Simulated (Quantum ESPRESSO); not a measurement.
# SnS (Fm-3m) in Quantum ESPRESSO: further runs, part 2 of 2

Quantum ESPRESSO 7.5. The steps go on from the part before.

## Step 3: Single point, LDA, 22.93 Å³/atom

Contents of pw.in:

```
&CONTROL
  calculation = 'scf'
  prefix = 'pwscf'
  outdir = './tmp'
  pseudo_dir = './pseudo'
  tstress = .true.
  disk_io = 'nowf'
/
&SYSTEM
  ibrav = 0
  nat = 2
  ntyp = 2
  ecutwfc = 68
  ecutrho = 544
  nbnd = 16
  occupations = 'smearing'
  smearing = 'fd'
  degauss = 0.00367493
/
&ELECTRONS
  conv_thr = 4d-10
  electron_maxstep = 120
  mixing_beta = 0.5
/
ATOMIC_SPECIES
Sn   118.7100 sn_lda_v1.4.uspp.F.UPF
S     32.0600 s_lda_v1.4.uspp.F.UPF
CELL_PARAMETERS angstrom
   0.0000000000    2.8407997153    2.8407997153
   2.8407997153    0.0000000000    2.8407997153
   2.8407997153    2.8407997153    0.0000000000
ATOMIC_POSITIONS crystal
Sn     0.5000000000    0.5000000000    0.5000000000
S      0.0000000000    0.0000000000    0.0000000000
K_POINTS automatic
8 8 8 0 0 0
```

Potentials or basis: GBRV 1.5 LDA.

On the command line:

```sh
OMP_NUM_THREADS=1 mpirun -n 2 pw.x -nk 2 -in pw.in > pw.out
```

pw.out:

```text
This program is part of the open-source Quantum ESPRESSO suite
     for quantum simulation of materials; please cite
[... 13 lines left out ...]
     --------------------
     sticks:   dense  smooth     PW     G-vecs:    dense   smooth      PW
     Sum        2161    1069    313                66299    23409    3839

     Using Slab Decomposition

     bravais-lattice index     =            0
     lattice parameter (alat)  =       7.5920  a.u.
     unit-cell volume          =     309.4200 (a.u.)^3
     number of atoms/cell      =            2
     number of atomic types    =            2
     number of electrons       =        20.00
     number of Kohn-Sham states=           16
     kinetic-energy cutoff     =      68.0000  Ry
     charge density cutoff     =     544.0000  Ry
     scf convergence threshold =      4.0E-10
     mixing beta               =       0.5000
     number of iterations used =            8  plain     mixing
     Exchange-correlation=  SLA  PZ   NOGX NOGC
                           (   1   1   0   0   0   0   0)
[... 270 lines left out ...]

          k = 0.3536 0.1768 0.0000 (  2924 PWs)   bands (ev):
[... 26 lines left out ...]
   -12.2762 -12.2466 -12.2353 -12.2319 -12.2165  -3.5780   1.4897   4.0070
     5.0899   8.2023  10.6877  13.0494  13.6122  16.9766  17.0150  20.0613

          k =-0.7071 0.1768-0.0000 (  2922 PWs)   bands (ev):

   -12.2930 -12.2529 -12.2351 -12.2181 -12.2107  -3.4432   2.4551   3.1593
     4.5735   6.4742  12.5777  13.0574  14.6706  15.4682  19.5336  20.4966

          k =-0.7071 0.3536 0.0000 (  2936 PWs)   bands (ev):

   -12.2832 -12.2423 -12.2358 -12.2358 -12.2107  -3.4216   1.9950   3.7879
     3.7879   8.2114  10.9722  13.7219  13.7219  17.0644  17.0644  20.9564

     the Fermi energy is     9.4577 ev

!    total energy              =    -183.05956281 Ry
     estimated scf accuracy    <          3.2E-11 Ry
     smearing contrib. (-TS)   =      -0.00000260 Ry
     internal energy E=F+TS    =    -183.05956022 Ry

     The total energy is F=E-TS. E is the sum of the following terms:
     one-electron contribution =     -58.24279099 Ry
     hartree contribution      =      42.12847542 Ry
     xc contribution           =     -50.82325440 Ry
     ewald contribution        =    -116.12199023 Ry

     convergence has been achieved in  10 iterations

     Computing stress (Cartesian axis) and pressure

          total   stress  (Ry/bohr**3)                   (kbar)     P=        1.09
   0.00000740  -0.00000000  -0.00000000            1.09       -0.00       -0.00
  -0.00000000   0.00000740  -0.00000000           -0.00        1.09       -0.00
  -0.00000000  -0.00000000   0.00000740           -0.00       -0.00        1.09

=------------------------------------------------------------------------------=
   JOB DONE.
=------------------------------------------------------------------------------=
```

Results:

```yaml
Free_energy: -2490.6522 eV
Pressure: 0.1 GPa
Band_gap_on_the_k_mesh: 0.73 eV, indirect (least direct gap 0.84 eV)
```

Caveat: spin-orbit coupling is left out, which moves the levels of the heavy elements.

## Step 4: Single point, LDA, 23.41 Å³/atom

Changes to pw.in since step 3:

```diff
@@ -28,5 +28,5 @@
 CELL_PARAMETERS angstrom
-   0.0000000000    2.8407997153    2.8407997153
-   2.8407997153    0.0000000000    2.8407997153
-   2.8407997153    2.8407997153    0.0000000000
+   0.0000000000    2.8608060062    2.8608060062
+   2.8608060062    0.0000000000    2.8608060062
+   2.8608060062    2.8608060062    0.0000000000
 ATOMIC_POSITIONS crystal
```

On the command line:

```sh
OMP_NUM_THREADS=1 mpirun -n 2 pw.x -nk 2 -in pw.in > pw.out
```

Hardware: 2 MPI ranks of Arm Neoverse V1, shared host.

Results (log left out):

```yaml
Free_energy: -2490.6496 eV
Pressure: -1.2 GPa
Band_gap_on_the_k_mesh: 0.70 eV, indirect (least direct gap 0.86 eV)
```

Caveat: spin-orbit coupling is left out, which moves the levels of the heavy elements.

## Step 5: Single point, LDA, 23.90 Å³/atom

Changes to pw.in since step 4:

```diff
@@ -28,5 +28,5 @@
 CELL_PARAMETERS angstrom
-   0.0000000000    2.8608060062    2.8608060062
-   2.8608060062    0.0000000000    2.8608060062
-   2.8608060062    2.8608060062    0.0000000000
+   0.0000000000    2.8805363263    2.8805363263
+   2.8805363263    0.0000000000    2.8805363263
+   2.8805363263    2.8805363263    0.0000000000
 ATOMIC_POSITIONS crystal
```

On the command line:

```sh
OMP_NUM_THREADS=1 mpirun -n 2 pw.x -nk 2 -in pw.in > pw.out
```

It converged, with:

```yaml
Free_energy: -2490.6392 eV
Pressure: -2.4 GPa
Band_gap_on_the_k_mesh: 0.68 eV, indirect (least direct gap 0.78 eV)
```

Caveat: spin-orbit coupling is left out, which moves the levels of the heavy elements.

## Step 6: Single point, LDA, 24.39 Å³/atom

Changes to pw.in since step 5:

```diff
@@ -28,5 +28,5 @@
 CELL_PARAMETERS angstrom
-   0.0000000000    2.8805363263    2.8805363263
-   2.8805363263    0.0000000000    2.8805363263
-   2.8805363263    2.8805363263    0.0000000000
+   0.0000000000    2.9000000000    2.9000000000
+   2.9000000000    0.0000000000    2.9000000000
+   2.9000000000    2.9000000000    0.0000000000
 ATOMIC_POSITIONS crystal
```

Potentials or basis: GBRV 1.5 LDA.

On the command line:

```sh
OMP_NUM_THREADS=1 mpirun -n 2 pw.x -nk 2 -in pw.in > pw.out
```

It converged, with:

| Property | Result |
| --- | --- |
| Free energy | -2490.6218 eV |
| Pressure | -3.5 GPa |
| Band gap on the k mesh | 0.66 eV, indirect (least direct gap 0.68 eV) |

Caveat: spin-orbit coupling is left out, which moves the levels of the heavy elements.

## Step 7: Single point, LDA, 24.88 Å³/atom

Changes to pw.in since step 6:

```diff
@@ -28,5 +28,5 @@
 CELL_PARAMETERS angstrom
-   0.0000000000    2.9000000000    2.9000000000
-   2.9000000000    0.0000000000    2.9000000000
-   2.9000000000    2.9000000000    0.0000000000
+   0.0000000000    2.9192058577    2.9192058577
+   2.9192058577    0.0000000000    2.9192058577
+   2.9192058577    2.9192058577    0.0000000000
 ATOMIC_POSITIONS crystal
```

On the command line:

```sh
OMP_NUM_THREADS=1 mpirun -n 2 pw.x -nk 2 -in pw.in > pw.out
```

It converged, with:

```yaml
Free_energy: -2490.5982 eV
Pressure: -4.5 GPa
Band_gap_on_the_k_mesh: 0.59 eV, direct
```

Caveat: spin-orbit coupling is left out, which moves the levels of the heavy elements.

## Step 8: Single point, LDA, 25.36 Å³/atom

Changes to pw.in since step 7:

```diff
@@ -28,5 +28,5 @@
 CELL_PARAMETERS angstrom
-   0.0000000000    2.9192058577    2.9192058577
-   2.9192058577    0.0000000000    2.9192058577
-   2.9192058577    2.9192058577    0.0000000000
+   0.0000000000    2.9381622711    2.9381622711
+   2.9381622711    0.0000000000    2.9381622711
+   2.9381622711    2.9381622711    0.0000000000
 ATOMIC_POSITIONS crystal
```

On the command line:

```sh
OMP_NUM_THREADS=1 mpirun -n 2 pw.x -nk 2 -in pw.in > pw.out
```

Hardware: 2 MPI ranks of Arm Neoverse V1, shared host.

The run converged. Its results:

```yaml
Free_energy: -2490.5689 eV
Pressure: -5.4 GPa
Band_gap_on_the_k_mesh: 0.50 eV, direct
```

Caveat: spin-orbit coupling is left out, which moves the levels of the heavy elements.

## Step 9: Single point, LDA, 25.85 Å³/atom

Changes to pw.in since step 8:

```diff
@@ -28,5 +28,5 @@
 CELL_PARAMETERS angstrom
-   0.0000000000    2.9381622711    2.9381622711
-   2.9381622711    0.0000000000    2.9381622711
-   2.9381622711    2.9381622711    0.0000000000
+   0.0000000000    2.9568771850    2.9568771850
+   2.9568771850    0.0000000000    2.9568771850
+   2.9568771850    2.9568771850    0.0000000000
 ATOMIC_POSITIONS crystal
```

Potentials or basis: GBRV 1.5 LDA.

On the command line:

```sh
OMP_NUM_THREADS=1 mpirun -n 2 pw.x -nk 2 -in pw.in > pw.out
```

Results (log left out):

```yaml
Free_energy: -2490.5345 eV
Pressure: -6.1 GPa
Band_gap_on_the_k_mesh: 0.42 eV, direct
```

Caveat: spin-orbit coupling is left out, which moves the levels of the heavy elements.

## Step 10: Equation of state, LDA

Potentials or basis: GBRV 1.5 LDA.

No new run: the results of the series are fitted here.

What came out:

| Item | Value |
| --- | --- |
| Equilibrium volume | 23.01 Å³/atom (rough: see the caveat) |
| Bulk modulus | 66 GPa (rough) |

Energy against volume, from the lowest point:
```csv
volume (Å³/atom),energy (meV/atom)
22.926,0.00
23.413,1.30
23.901,6.50
24.389,15.20
24.877,27.02
25.365,41.66
25.852,58.85
```

Caveat: the minimum lies near or beyond the end of the volumes run.

## Step 11: The reference run

An earlier run on the cell as given: functional PBEsol; potentials or basis GBRV 1.5 PBEsol; cutoff 925 eV; density cutoff 7401 eV; k mesh 8 × 8 × 8; occupations fermi-dirac, width 0.05 eV; no spin polarisation.

- Pressure: -1.9 GPa
- Band gap on the k mesh: 0.66 eV, indirect (least direct gap 0.72 eV)

## Step 12: Summary

```csv
task,level,potentials or basis,form of the LDA correlation,pressure (GPa)
band structure,PBEsol,GBRV 1.5 PBEsol,-,-1.9
equation of state,LDA,GBRV 1.5 LDA,PZ81,-
single point,PBEsol,GBRV 1.5 PBEsol,-,-1.9
```

Alike in all rows: no spin polarisation; cell as given; k mesh 8 × 8 × 8; cutoff (eV) 925; smearing fermi-dirac 0.05 eV.

Caveats: spin-orbit coupling is left out, which moves the levels of the heavy elements (some runs); the minimum lies near or beyond the end of the volumes run (some runs).

Total energies depend on the potentials used, so only differences within one code and one set of settings carry meaning.
